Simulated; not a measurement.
A series in volume per atom on TiAu

All results are calculated. Periodic Kohn-Sham DFT of a crystal at fixed atoms; pressure and stress are positive in compression; the energy is the free energy less that of spherical unpolarised free atoms; site moments are those in the method's own spheres, positive along +z.

Cell of the first row (space group Pm-3m, No. 221):
```
CELL_PARAMETERS angstrom
3.18810 0.00000 0.00000
0.00000 3.18810 0.00000
0.00000 0.00000 3.18810
ATOMIC_POSITIONS crystal
Ti 0.50000 0.50000 0.50000
Au 0.00000 0.00000 0.00000
```

Settings of every row: method all-electron LAPW; functional PBE; relativity scalar; k mesh 10x10x10; filling fermi-dirac; smearing width 0.08 eV; basis error target 1 meV/atom; nucleus gaussian.

Atom start moment: 0 on all atoms.

Limits: no spin-orbit coupling on heavy atoms.

| row | volume per atom (Å³) | energy less free atoms (eV/atom) | pressure (GPa) |
| --- | --- | --- | --- |
| 1 | 16.202 | -5.2611 | 11.837 |
| 2 | 16.711 | -5.2895 | 6.228 |
| 3 | 17.228 | -5.3016 | 1.413 |
| 4 | 17.744 | -5.2994 | -2.643 |
| 5 | 18.261 | ? | ? |

Question: what energy less free atoms and pressure should row 5 give?

Worked fit of energy less free atoms. Take u = (V_r/V)^(2/3) − 1 with V_r = 16.97 Å³ an atom, which is twice the finite (Eulerian) strain; such expansions in the strain, on which the Birch-Murnaghan equation of state is built, carry the rest volume and the bulk modulus. The shown rows have u = 0.03136, 0.01031, -0.01001, -0.0293. Least squares give energy less free atoms = −5.29751 + 0.5937 × u + 18.074 × u² eV/atom; a straight line predicts inner rows, each left out in turn, worse (root mean square 0.011 against 8.4e-05 eV/atom). All shown rows lie on it to the printed digit. The withheld row has u = -0.0477, so the fit gives −5.29751 + 0.5937 × (-0.0477) + 18.074 × (-0.0477)² = -5.2847 eV/atom.

The calculation gave -5.2852 eV/atom. The fit lies 0.0005 eV/atom (1.2 % of the column's range) above it; its largest miss of a shown row is 0.0000 eV/atom. This row lies beyond the range of the fit.

Worked fit of pressure. Take u = (V_r/V)^(2/3) − 1 with V_r = 16.97 Å³ an atom, which is twice the finite (Eulerian) strain; such expansions in the strain, on which the Birch-Murnaghan equation of state is built, carry the rest volume and the bulk modulus. The shown rows have u = 0.03136, 0.01031, -0.01001, -0.0293. Least squares give pressure = 3.7131 + 237.224 × u + 694.56 × u² GPa; a straight line predicts inner rows, each left out in turn, worse (root mean square 0.41 against 0.011 GPa). The rows lie off it by 0.001, -0.005, 0.005, -0.002 (root mean square 0.0037 GPa). The pressure vanishes at u = -0.0164, or V = 17.4 Å³ an atom, and there the bulk modulus at fixed shape and fractions is B = −V dP/dV = (2/3)(1 + u) dP/du = 141 GPa. The withheld row has u = -0.0477, so the fit gives 3.7131 + 237.224 × (-0.0477) + 694.56 × (-0.0477)² = -6.022 GPa.

The calculation gave -6.052 GPa. The fit lies 0.030 GPa (0.17 % of the column's range) above it; its largest miss of a shown row is 0.005 GPa. This row lies beyond the range of the fit.

Timing: 5 timed runs behind this (inputs of 2 atoms) needed 19 to 30 s of wall time each (median 19 s), on one thread of AMD EPYC 7R13 (Zen 3). Launch command: `dft run input.yaml --threads 1 --pin off --max-ram 2048MiB --backend cpu --events-out ev --progress --plain --runs-dir out`. The hosts were shared, and the program was a development build.
